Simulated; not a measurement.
## Two states of SrCuO₂

```xyz
8
Lattice="1.7892 8.1938 0.0000 1.7892 -8.1938 0.0000 0.0000 0.0000 -3.9358" Properties=species:S:1:pos:R:3 pbc="T T T"
Sr    1.7892   -2.7630   -2.9519
Sr    1.7892    2.7630   -0.9840
Cu    1.7892   -7.1942   -2.9519
Cu    1.7892    7.1942   -0.9840
O     1.7892    7.2925   -2.9519
O     1.7892   -7.2925   -0.9840
O     1.7892   -5.2768   -2.9519
O     1.7892    5.2768   -0.9840
```

Level: r2SCAN; 500 eV; 5×5×5 Γ-centred mesh; gaussian occupations (width 0.0133 eV); the program, fixed geometry. The cell carries a charge of -1 e on a uniform background.

State A: Cu3 up, Cu4 up (collinear spin). State B: Cu3 up, Cu4 down (collinear spin).

Problem. Compare the two self-consistent states.

Solution. State A is lower by 2.7 meV an atom at zero smearing. So small a gap isn't resolved on this mesh where a state is a metal.

```tsv
state	free energy (meV/atom)	largest moment in a small sphere (μB)	net moment (μB/cell)	gap on mesh (eV)	pressure (GPa)	largest force (eV/Å)
A	0.0	0.33	1.00	metal	n/a	1.59
B	2.7	0.34	0.00	metal	n/a	1.59
```

Origin: a database entry at a rescaled volume. Caveats: the k mesh is coarse if the cell is a metal; atoms or cell far from equilibrium; charged cell with a uniform background.

Time and hardware: of two timed runs behind this (inputs of 8 atoms), the shorter took 94 s of wall time and the longer 2.8 min, on one thread (processor not recorded). The program was a development build.
